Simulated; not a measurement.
What does this script print? It uses the DFT code, driven from Python.

`run_scf.py`:
```python
from pathlib import Path
import json
import warnings

import dft
import numpy as np


def main() -> None:
    warnings.simplefilter("ignore", dft.DeckWarning)

    cell = (
        dft.Lattice.cubic(3.0992)
        .space_group(221)
        .atom("Mg", [0.0, 0.0, 0.0])
        .atom("Rh", [0.5, 0.5, 0.5])
    )

    calc = (
        cell.calculation()
        .pseudopotentials("paw")
        .occupations("fermi_dirac", width=100 * dft.meV)
        .functional("pbe")
        .kpoints(mesh=(8, 8, 8))
        .stress()
        .density()
        .potential()
        .electron_localization_function()
        .output_files(volumetric_format="npy")
        .populations()
        .band_table()
    )
    def show(event):
        row = event["data"]
        if event["event"] == "scf_iter" and row.get("free_energy_ev") is not None:
            print(f"  iteration {row['iter']:3d}  F = {row['free_energy_ev']:.6f} eV  residual {row['dr2_ev']:.2e}")


    result = calc.session().plan().execute(on_event=show)
    data = result.report

    energy = data["free_energy_ev"]
    print("MgRh: {:.6f} eV = {:.6f} Ry = {:.6f} Ha".format(energy, energy / 13.605693, energy / 27.211386))
    print("Fermi level {:.4f} eV, {} k-points, {} symmetry operations".format(data["fermi_energy_ev"], data["n_kpoints"], data["n_symmetry_ops"]))

    print("pressure by term (GPa)")
    for term, tensor in data["stress_terms_gpa"].items():
        print(f"  {term:28s} {np.trace(np.array(tensor)) / 3:12.3f}")
    print(f"  {'total':28s} {np.trace(np.array(data['stress_gpa'])) / 3:12.3f}")

    folder = Path(result.write_results("fields"))
    for name in sorted(p.name for p in folder.glob("*.npy")):
        field = np.load(folder / name)
        print(f"{name:16s} {str(field.shape):16s} min {field.min():10.4f}  mean {field.mean():10.4f}  max {field.max():10.4f}")

    files = Path(result.write_results("tables"))
    print((files / "populations.tsv").read_text())

    keep = ["free_energy_ev", "energy_sigma0_ev", "fermi_energy_ev", "n_iterations", "converged", "magnetization_mub", "n_kpoints"]
    with open("mgrh.json", "w") as handle:
        json.dump({key: data[key] for key in keep}, handle, indent=1)

    gap = None if "band_edges_ev" not in data else data["band_edges_ev"][1] - data["band_edges_ev"][0]
    print("gap on the k mesh:", "none reported" if gap is None else f"{gap:.3f} eV")


if __name__ == "__main__":
    main()
```

```console
$ python run_scf.py
  iteration   6  F = -8327.573110 eV  residual 2.38e-08
MgRh: -8327.573110 eV = -612.065340 Ry = -306.032670 Ha
Fermi level 13.8967 eV, 35 k-points, 48 symmetry operations
pressure by term (GPa)
  kinetic                          2344.699
  hartree                          2065.161
  ewald                           -5736.497
  local_pseudopotential            1005.105
  nonlocal_pseudopotential         -227.216
  augmentation                      971.858
  nlcc                              -56.738
  hubbard                             0.000
  exx                                 0.000
  electric_field                      0.000
  mag_constraint                      0.000
  xc                               -363.446
  dispersion                          0.000
  external_charges                    0.000
  augmentation_tail                  -0.004
  scf_correction                      0.012
  pulay_correction                    0.048
  total                               2.982
elf.npy          (24, 24, 24)     min     0.0484  mean     0.2894  max     0.7808
rho.npy          (24, 24, 24)     min     0.1281  mean     0.9070  max    31.4141
v_es.npy         (24, 24, 24)     min   -86.4751  mean     5.4017  max    16.4133
v_tot.npy        (24, 24, 24)     min  -118.1574  mean    -5.9883  max     7.2300
# site	symbol	l	j	q
# orbitals = lowdin
# n_electrons = 27.000000
# spilling = 0.010910
0	Mg	0_2S	-	1.994573
0	Mg	0_3S	-	0.930825
0	Mg	1_2P	-	5.999808
1	Rh	0_4S	-	1.992898
1	Rh	0_5S	-	0.937012
1	Rh	1_4P	-	5.995787
1	Rh	2_4D	-	8.854516

gap on the k mesh: none reported
```

File `mgrh.json` afterwards:
```json
{
 "free_energy_ev": -8327.573110323203,
 "energy_sigma0_ev": -8327.546005165625,
 "fermi_energy_ev": 13.896679829644421,
 "n_iterations": 6,
 "converged": true,
 "magnetization_mub": 0.0,
 "n_kpoints": 35
}
```

Notes:
- Absolute energies stand on the zero of these potentials, so only differences at equal settings mean something. A total without «per atom» is that of the cell as typed.
- For a metal this k-point mesh is coarse: on a finer one energies can move by several to tens of meV an atom and pressures by half a GPa or more, differences at one mesh by less.
- The zero of the levels is a convention of the potentials, so an absolute Fermi energy is no work function.
- Pressure is positive in compression.
- Densities and potentials on the grid are those of the valence electrons, and inside the cores they hang on the potentials used.
- The starting cell is as deposited in a crystallographic database; the results hold for this polymorph, which needn't be the stable one.
- Levels are Kohn-Sham eigenvalues on this mesh, without spin-orbit coupling.

(Lines on the test bed's own set-up are left out of the output.)

Of two timed runs behind this (inputs of 2 atoms), the shorter needed 1.3 s of wall time and the longer 2.1 s, on one thread (processor not recorded). The program was a development build.
